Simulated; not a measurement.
Method: DFT PBE, scalar-relativistic, plane waves, PAW. All cells share a 420 eV cutoff and Γ-centred k meshes spaced at most about 0.3 Å⁻¹ (about 0.25 or finer for metals, 2π included). No spin polarisation.

All energies are static (0 K, no zero-point motion).

Two forms of Ga3Pt2 were relaxed alike.

A.

```xyz
5
Lattice="4.2996 0.0000 0.0000 -2.1498 3.7236 0.0000 0.0000 0.0000 5.3086" Properties=species:S:1:pos:R:3 pbc="T T T"
Ga    0.0000    0.0000    0.0000
Ga    0.0000    2.4824    3.4169
Ga    2.1498    1.2412    1.8917
Pt    0.0000    2.4824    0.8764
Pt    2.1498    1.2412    4.4322
```

B.

```xyz
5
Lattice="5.0121 0.0000 0.0000 0.0000 5.0121 0.0000 0.0000 0.0000 4.8750" Properties=species:S:1:pos:R:3 pbc="T T T"
Ga    2.5060    2.5060    0.0000
Ga    0.0000    2.5060    2.4375
Ga    2.5060    0.0000    2.4375
Pt    2.5060    2.5060    2.4375
Pt    0.0000    0.0000    2.4375
```

Question: Which form is favoured at zero pressure, and by what margin per atom?

Answer: A is lower, by 0.41 eV/atom. A has space group P-3m1 (No. 164), 17.0 Å³/atom and no gap on its mesh; B has space group P4/mmm (No. 123), 24.5 Å³/atom and no gap. Counting all near atoms (those within 1.25 times the shortest distance at each site; a plus sign parts nearer from farther groups; a slash parts the counts of unlike sites), A has Ga 11/6+6, Pt 11 and B has Ga 2/4, Pt 4/6. The denser one is the lower, and pressure would at first widen the difference. In A, Ga on a site of symmetry -3m is surrounded by 6 Pt at 2.63 Å and 6 Ga at 3.12 Å; Ga on a site of symmetry 3m is surrounded by 5 Pt at 2.54–2.77 Å, 3 Ga at 2.91 Å and 3 Ga at 3.12 Å; around Pt lie 8 Ga at 2.54–2.77 Å and 3 Pt at 3.04 Å. In B, Ga on a site of symmetry 4/mmm is surrounded by 2 Pt at 2.44 Å; Ga on a site of symmetry mmm is surrounded by 4 Pt at 2.51 Å; around Pt on its first site lie 6 Ga at 2.44–2.51 Å; 1 more site not described. Origin: A, reached from a cell as deposited in COD; B, invented.

These runs have no spin–orbit coupling, which can matter for Pt. Cells relaxed within their symmetry can be saddle points.
